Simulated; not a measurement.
# ZnSnO3: the cell at several levels of theory

How does the equilibrium cell of ZnSnO3, database structure depend on the functional? It is relaxed with PBE, r2SCAN and PBEsol.

Program: an electronic-structure code. PAW datasets, plane waves, zero pressure. (Simulation; spin polarisation is off.)

**1. Starting point**

It is trigonal, R3c (No. 161); a = 5.351 Å, c = 14.224 Å in the conventional setting, 11.76 Å³ an atom. Near Zn stand 3 O at 2.03 Å; near Sn stand 6 O at 2.07–2.13 Å; near O stand 1 Zn at 2.03 Å and 2 Sn at 2.07–2.13 Å.

As a file:

```
Zn Sn O
1.0
     2.67545    1.54467    4.74148
    -2.67545    1.54467    4.74148
     0.00000   -3.08934    4.74148
Zn Sn O
2 2 6
Direct
  0.28407 0.28407 0.28407
  0.78407 0.78407 0.78407
  0.00184 0.00184 0.00184
  0.50184 0.50184 0.50184
  0.89277 0.21281 0.60711
  0.60711 0.89277 0.21281
  0.21281 0.60711 0.89277
  0.10711 0.71281 0.39277
  0.71281 0.39277 0.10711
  0.39277 0.10711 0.71281
```

**2. Relaxing with PBE**

input.yaml

```yaml
crystal:
  lattice:
    - [2.6754450381, 1.5446689129, 4.7414820938]
    - [-2.6754450381, 1.5446689129, 4.7414820938]
    - [0.0, -3.0893378258, 4.7414820938]
  atoms:
    - { symbol: Zn, position: [0.284072, 0.284072, 0.284072] }
    - { symbol: Zn, position: [0.784072, 0.784072, 0.784072] }
    - { symbol: Sn, position: [0.001844, 0.001844, 0.001844] }
    - { symbol: Sn, position: [0.501844, 0.501844, 0.501844] }
    - { symbol: O, position: [0.892769, 0.212808, 0.607106] }
    - { symbol: O, position: [0.607106, 0.892769, 0.212808] }
    - { symbol: O, position: [0.212808, 0.607106, 0.892769] }
    - { symbol: O, position: [0.107106, 0.712808, 0.392769] }
    - { symbol: O, position: [0.712808, 0.392769, 0.107106] }
    - { symbol: O, position: [0.392769, 0.107106, 0.712808] }
kpoints:
  mp_grid: { grid: [6, 6, 6] }
hamiltonian:
  xc: pbe
scf:
  occupations: { method: fermi_dirac, width: 0.02 }
relax:
  f_tol: 0.005
  cell: {}
output:
  write_density: true
  write_potential: true
  elf: true
  volumetric_format: npy
```

Started as:

```sh
dft run input.yaml --threads 4 --pin off --max-ram 6451MiB --backend cpu --events-out ev --progress --plain --runs-dir out
```

The runs that follow: r2SCAN: cell and atoms; Relaxing with PBEsol.

What does the calculation give? Wanted: for each run, a; c; volume; space group; SCF geometries.

As calculated:

```
 level  a (Å)   c (Å)  volume (Å³/atom)  space group  SCF geometries
   PBE  5.342  14.210            11.707          R3c               8
r2SCAN  5.270  14.021            11.240          R3c               7
PBEsol  5.278  14.010            11.268          R3c              11
```

From the start to the first minimum the volume moved by -0.4 %. r2SCAN gives the smallest cell and PBE the largest; they differ by 4.2 % in volume, a mean of 1.4 % in length.

Wall-clock times with 10 atoms in the input: PBEsol relaxation, 1.8 min; PBE relaxation, 2 min; r2SCAN relaxation, 3.1 min. They ran on 4 threads of Intel Xeon at 2.5 GHz (Skylake/Cascade Lake). The times give a sense of scale, and aren't a controlled comparison. The hosts were shared, and the program was a development build.
